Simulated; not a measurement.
Ti3Nb, 4 atoms in the cell. It takes space group I4/mmm (No. 139, tetragonal). The conventional cell has a = 3.955 Å, b = 3.955 Å, c = 8.983 Å, α = 90.00°, β = 90.00°, γ = 90.00°. Nb (site symmetry 4/mmm) has 12 Ti at 2.80 to 2.99 Å as nearest neighbours. Ti (site symmetry 4/mmm) has 4 Nb at 2.80 Å and 8 Ti at 2.99 Å as nearest neighbours. Around Ti (site symmetry -4m2) lie 8 Ti at 2.80 to 2.99 Å and 4 Nb at 2.99 Å. The cell comes from a database or a generator and needn't be the stable form of this composition.

* Program: an electronic-structure code
* Task: relaxation of cell and atoms
* Functional: BLYP
* Potentials or basis: built-in PAW
* Cutoff: 420 eV (not typed: the program's choice for these potentials)
* k mesh: 9 × 9 × 9
* Occupations: fermi-dirac, width 0.05 eV
* Spin: no spin polarisation

Potentials or basis: built-in PAW.

Run with:

```bash
$ dft run input.yaml --threads 2 --pin off --max-ram 5632MiB --backend cpu --events-out ev --progress --plain --runs-dir out
```

Hardware: 2 threads of Intel(R) Xeon(R) Platinum 8259CL CPU @ 2.50GHz (Skylake/Cascade Lake), with other jobs on the host.

Question: How long does it take, and how much memory?

Answer: Wall time 36 s on 2 threads of Intel(R) Xeon(R) Platinum 8259CL CPU @ 2.50GHz (Skylake/Cascade Lake), with other jobs on the host, peak memory 0.54 GiB. Counts: scf iterations 46, plane waves 1387, k points 75, bands 30, ion steps 7.
